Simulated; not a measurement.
This is a relaxation of cell and atoms with the program on a 5-atom cell of In2Se3 (P-1) from a materials database; the level of theory is PBE-D3(BJ). The input holds the cell as the database lists it.

```yaml
crystal:
  lattice:
    - [3.9754087609, 0.0, 0.0]
    - [1.986098734, 3.4440312671, 0.0]
    - [0.0164400351, 0.028333768, 9.864078364]
  atoms:
    - { symbol: In, position: [0.33315194, 0.33416877, 0.8103707] }
    - { symbol: In, position: [0.66684806, 0.66583123, 0.1896293] }
    - { symbol: Se, position: [0.0, 0.0, 0.0] }
    - { symbol: Se, position: [0.3334388, 0.33118431, 0.32365472] }
    - { symbol: Se, position: [0.6665612, 0.66881569, 0.67634528] }
kpoints:
  mp_grid: { grid: [6, 6, 2] }
hamiltonian:
  xc: pbe
  dispersion: d3bj
scf:
  occupations: { method: fermi_dirac, width: 0.02 }
relax:
  f_tol: 0.005
  cell: {}
```

The trajectory has 8 recorded frames, each with positions in Å and forces in eV/Å. The last, and any step after a large change of cell, is solved on a basis re-selected at its cell; pressure is positive in compression.

Step 1: energy 0.0 meV/atom from step 1, largest force component 0.223 eV/Å, pressure -0.18 GPa
```xyz
5
Lattice="3.9754 0.0000 0.0000 1.9861 3.4440 0.0000 0.0164 0.0283 9.8641" Properties=species:S:1:pos:R:3:forces:R:3 pbc="T T T"
In    2.0014    1.1738    7.9936    0.0028    0.0035    0.1732
In    3.9765    2.2985    1.8705   -0.0028   -0.0035   -0.1732
Se    0.0000    0.0000    0.0000    0.0000    0.0000    0.0000
Se    1.9886    1.1498    3.1926    0.0014    0.0020    0.2231
Se    3.9893    2.3226    6.6715   -0.0014   -0.0020   -0.2231
```

Step 2: energy -3.3 meV/atom from step 1, largest force component 0.238 eV/Å, pressure -0.65 GPa
```xyz
5
Lattice="3.9281 0.0005 -0.0003 1.9629 3.4033 -0.0008 0.0155 0.0263 9.6343" Properties=species:S:1:pos:R:3:forces:R:3 pbc="T T T"
In    1.9777    1.1593    7.7445    0.0010    0.0011   -0.1114
In    3.9288    2.2708    1.8887   -0.0010   -0.0011    0.1114
Se    0.0000    0.0000    0.0000    0.0000    0.0000    0.0000
Se    1.9651    1.1361    3.3056    0.0006    0.0017   -0.2385
Se    3.9414    2.2939    6.3276   -0.0006   -0.0017    0.2385
```

Step 3: energy -8.7 meV/atom from step 1, largest force component 0.077 eV/Å, pressure -0.14 GPa
```xyz
5
Lattice="3.9482 0.0006 -0.0005 1.9731 3.4202 -0.0012 0.0150 0.0255 9.4568" Properties=species:S:1:pos:R:3:forces:R:3 pbc="T T T"
In    1.9873    1.1640    7.5947    0.0009    0.0007   -0.0695
In    3.9490    2.2824    1.8604   -0.0009   -0.0007    0.0695
Se    0.0000    0.0000    0.0000    0.0000    0.0000    0.0000
Se    1.9753    1.1423    3.2427    0.0007    0.0013   -0.0771
Se    3.9610    2.3040    6.2124   -0.0007   -0.0013    0.0771
```

Step 4: energy -9.6 meV/atom from step 1, largest force component 0.036 eV/Å, pressure +0.23 GPa
```xyz
5
Lattice="3.9710 0.0009 -0.0012 1.9847 3.4394 -0.0024 0.0135 0.0230 9.1682" Properties=species:S:1:pos:R:3:forces:R:3 pbc="T T T"
In    1.9973    1.1674    7.3210    0.0005    0.0003    0.0181
In    3.9719    2.2958    1.8437   -0.0005   -0.0003   -0.0181
Se    0.0000    0.0000    0.0000    0.0000    0.0000    0.0000
Se    1.9870    1.1499    3.1975    0.0007    0.0010   -0.0362
Se    3.9822    2.3134    5.9672   -0.0007   -0.0010    0.0362
```

Step 5: energy -10.2 meV/atom from step 1, largest force component 0.005 eV/Å, pressure -0.04 GPa
```xyz
5
Lattice="3.9732 0.0009 -0.0014 1.9858 3.4412 -0.0029 0.0129 0.0220 9.2645" Properties=species:S:1:pos:R:3:forces:R:3 pbc="T T T"
In    1.9979    1.1671    7.4145    0.0001    0.0001    0.0045
In    3.9741    2.2971    1.8457   -0.0001   -0.0001   -0.0045
Se    0.0000    0.0000    0.0000    0.0000    0.0000    0.0000
Se    1.9883    1.1507    3.2004    0.0003    0.0005   -0.0050
Se    3.9838    2.3135    6.0598   -0.0003   -0.0005    0.0050
```

Step 6 (rejected): energy -10.2 meV/atom from step 1, largest force component 0.009 eV/Å, pressure +0.12 GPa
```xyz
5
Lattice="3.9671 0.0009 -0.0019 1.9828 3.4360 -0.0039 0.0116 0.0197 9.2804" Properties=species:S:1:pos:R:3:forces:R:3 pbc="T T T"
In    1.9934    1.1629    7.4314    0.0000   -0.0001   -0.0042
In    3.9681    2.2938    1.8431    0.0000    0.0001    0.0042
Se    0.0000    0.0000    0.0000    0.0000    0.0000    0.0000
Se    1.9855    1.1495    3.2004    0.0000    0.0000    0.0091
Se    3.9760    2.3072    6.0741    0.0000    0.0000   -0.0091
```

Step 7: energy -10.2 meV/atom from step 1, largest force component 0.002 eV/Å, pressure 0.00 GPa
```xyz
5
Lattice="3.9712 0.0009 -0.0017 1.9848 3.4396 -0.0034 0.0123 0.0209 9.2722" Properties=species:S:1:pos:R:3:forces:R:3 pbc="T T T"
In    1.9963    1.1654    7.4220    0.0001    0.0001    0.0015
In    3.9720    2.2960    1.8451   -0.0001   -0.0001   -0.0015
Se    0.0000    0.0000    0.0000    0.0000    0.0000    0.0000
Se    1.9873    1.1502    3.2009    0.0003    0.0005   -0.0021
Se    3.9810    2.3112    6.0662   -0.0003   -0.0005    0.0021
```

Step 8: energy -9.9 meV/atom from step 1, largest force component 0.002 eV/Å, pressure -0.01 GPa
```xyz
5
Lattice="3.9712 0.0009 -0.0017 1.9848 3.4396 -0.0034 0.0123 0.0209 9.2722" Properties=species:S:1:pos:R:3:forces:R:3 pbc="T T T"
In    1.9963    1.1654    7.4220    0.0001    0.0001    0.0016
In    3.9720    2.2960    1.8451   -0.0001   -0.0001   -0.0016
Se    0.0000    0.0000    0.0000    0.0000    0.0000    0.0000
Se    1.9873    1.1502    3.2009    0.0003    0.0005   -0.0019
Se    3.9810    2.3112    6.0662   -0.0003   -0.0005    0.0019
```

The walk took 7 steps and changed the volume by -6.2 %. The last SCF, on a fresh basis, lies 9.9 meV an atom below the first. Final cell: space group C2/m (No. 12), monoclinic; conventional cell a = 6.878 Å, b = 3.971 Å, c = 9.272 Å, β = 90.1°, 25.33 Å³ an atom. In is surrounded by 6 Se at 2.66–2.95 Å; Se is surrounded by 6 In at 2.94–2.95 Å; Se is surrounded by 3 In at 2.66 Å.

Command: `dft run input.yaml --threads 2 --pin off --max-ram 29491MiB --backend cpu --events-out ev --progress --plain --runs-dir out`.

Question: It ran on 2 threads of AMD EPYC 7R13 Processor (Zen 3), with other jobs on the host. About how long did it take, and how much host memory at the peak?

Answer: About 37 s, with a peak of 0.69 GiB.

Spin-unpolarised throughout; all numbers are computed.

Overlapping bands make a metal at that level, for which these meshes are coarse; small forces, stresses and energy differences are uncertain. A small overlap in a semilocal functional can be an artefact that a hybrid or GW lifts.
